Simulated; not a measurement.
A plane-wave DFT run (scalar-relativistic PAW potentials unless the input names others): input and command.

```yaml
crystal:
  lattice:
    - [4.4328849779, 0.0, 0.0]
    - [-2.2164424889, 3.838991003, 0.0]
    - [0.0, 0.0, 4.5871955705]
  atoms:
    - { symbol: Ba, position: [0.0, 0.0, 0.0] }
    - { symbol: Ga, position: [0.3333333333, 0.6666666667, 0.4699820584] }
    - { symbol: Ga, position: [0.6666666667, 0.3333333333, 0.5300179416] }
    - { symbol: H, position: [0.3333333333, 0.6666666667, 0.1029860076] }
    - { symbol: H, position: [0.6666666667, 0.3333333333, 0.8970139924] }
basis:
  ecutwfc: 420
kpoints:
  mp_grid: { grid: [9, 9, 8] }
hamiltonian:
  xc: pbe
scf:
  occupations: { method: gaussian, width: 0.1 }
  convergence: { dr2_threshold: 1.0e-14 }
  max_iter: 75
output:
  forces: true
  eigenvalues: true
  stress: true
```

```bash
dft run input.yaml --threads 1 --pin off --max-ram 2560MiB --backend cpu --events-out ev --progress --plain --runs-dir out
```

Abridged log:
```
Pseudopotentials: kind: paw
Pseudopotential: Ba, paw, valence charge 10, recommended cutoff 420 eV (normal)
Pseudopotential: Ga, paw, valence charge 13, recommended cutoff 420 eV (normal)
Pseudopotential: H, paw, valence charge 1, recommended cutoff 420 eV (normal)
Functional definition: PBE
Crystal: 5 atoms, lattice volume = 78.064 Å³
Basis set: ecut = 420 eV, 1509 PW (Γ), exchange–correlation on 60×60×64 points (8 copies of the dense FFT grid, shifted against one another)
Bands: 24, of which v1, the nominal top of the filled ones, is band 19 counted from 1 (18 counted from 0)
Symmetry: 12 space group operations
Space group: P-3m1 (ITA 164), of the structure as read, at distance tolerance 4.3e-5 Å
k-points: 81 of 648
Initial density: superposition of atomic densities (neutral atoms: chi_scale 0, normalization atom), corrected by the library's trained network
Initial wavefunctions: pseudopotential atomic-orbital guess
Functional: x = pbe(κ = 0.804, μ = 0.21951497), c = pbe(β = 0.06672455)
SCF iter   1: F=—  HF=-13549.400613 eV  |F-HF|=—  |Δ(HF+E_count)|=         —  Δρ=1.90e-3  dr2=3.11e-3  ethr=1.77e-3  ⟨swp⟩=7.9  Hψ=10116  notcnv=0
SCF iter   2: F=—  HF=-13549.399073 eV  |F-HF|=—  |Δ(HF+E_count)|=   1.54e-3  Δρ=1.27e-3  dr2=8.47e-4  ethr=8.18e-6  ⟨swp⟩=2.5  Hψ=4040  notcnv=0
SCF iter   3: F=—  HF=-13549.399140 eV  |F-HF|=—  |Δ(HF+E_count)|=   6.68e-5  Δρ=4.16e-4  dr2=1.90e-4  ethr=2.23e-6  ⟨swp⟩=2.0  Hψ=2679  notcnv=0
SCF iter   4: F=—  HF=-13549.399096 eV  |F-HF|=—  |Δ(HF+E_count)|=   4.43e-5  Δρ=1.41e-4  dr2=1.94e-5  ethr=5.01e-7  ⟨swp⟩=2.1  Hψ=3304  notcnv=0
SCF iter   5: F=—  HF=-13549.399099 eV  |F-HF|=—  |Δ(HF+E_count)|=   3.42e-6  Δρ=5.97e-5  dr2=2.51e-6  ethr=5.11e-8  ⟨swp⟩=2.0  Hψ=2155  notcnv=0
SCF iter   6: F=—  HF=-13549.399098 eV  |F-HF|=—  |Δ(HF+E_count)|=   1.36e-6  Δρ=7.35e-6  dr2=4.33e-8  ethr=6.61e-9  ⟨swp⟩=2.2  Hψ=2725  notcnv=0
SCF iter   7: F=—  HF=-13549.399098 eV  |F-HF|=—  |Δ(HF+E_count)|=   2.54e-8  Δρ=2.01e-6  dr2=4.03e-9  ethr=1.14e-10  ⟨swp⟩=2.1  Hψ=3011  notcnv=0
SCF iter   8: F=—  HF=-13549.399098 eV  |F-HF|=—  |Δ(HF+E_count)|=  5.02e-10  Δρ=6.21e-7  dr2=5.77e-10  ethr=1.06e-11  ⟨swp⟩=2.0  Hψ=2333  notcnv=0
SCF iter   9: F=—  HF=-13549.399098 eV  |F-HF|=—  |Δ(HF+E_count)|=  1.84e-10  Δρ=2.27e-7  dr2=8.65e-11  ethr=1.52e-12  ⟨swp⟩=2.2  Hψ=3272  notcnv=0
SCF iter  10: F=—  HF=-13549.399098 eV  |F-HF|=—  |Δ(HF+E_count)|=  4.18e-11  Δρ=1.95e-8  dr2=1.66e-13  ethr=2.28e-13 (applied; sched 1.00e-12)  ⟨swp⟩=2.0  Hψ=3330  notcnv=0  defer=4
SCF iter  11: F=-13549.399098 eV  HF=-13549.399098 eV  |F-HF|=5.46e-12  |Δ(HF+E_count)|=  1.82e-12  Δρ=3.75e-9  dr2=8.60e-15  ethr=1.00e-12  ⟨swp⟩=6.7  Hψ=9848  notcnv=0
SCF 1 converged in 11 iterations: F = -13549.399098 eV  dr2 = 8.60e-15
SCF converged after 11 iterations
Free energy (F): -13549.399098 eV
Harris-Foulkes:  -13549.399098 eV  (|F-HF|=5.46e-12)
Internal energy: -13549.398656 eV  (E = F + TS)
E sigma→0 (E₀):  -13549.398877 eV
Entropy (-TS):   -0.000442 eV (-0.088 meV/atom)
Fermi energy:    9.677776 eV
--- Forces (eV/Å), atoms counted from 1 ---
  atom   1  Ba     0.00000000     0.00000000     0.00000000
  atom   2  Ga     0.00000000     0.00000000    -0.00267767
  atom   3  Ga     0.00000000     0.00000000     0.00267767
  atom   4  H      0.00000000     0.00000000     0.00381415
  atom   5  H      0.00000000     0.00000000    -0.00381415
--- Stress (GPa, compression-positive) ---
        6.396051       0.000000       0.000000
        0.000000       6.396051       0.000000
        0.000000       0.000000       6.346797
  P = ⅓ Tr σ = 6.3796 GPa (63.796 kbar)
```

One setting here is needlessly strict: a threshold far tighter than needed (scf.convergence.dr2_threshold: not typed → 1e-14). It leaves the result as it was and can only cost iterations: the run converged in 11 SCF iterations with an energy at zero smearing within 0.01 meV/atom of the reference's, pressure 6.38 GPa, largest force 0.004 eV/Å, no gap on the mesh. A reference run on usual settings, whose relaxation ended at this geometry, converged, and the end of its own relaxation has pressure 6.38 GPa, largest force 0.004 eV/Å, no gap on the mesh (its cell was held, or driven to that pressure on purpose).

The run took 13 s on 1 thread of Arm Neoverse V1 (shared host), peak memory 0.41 GiB.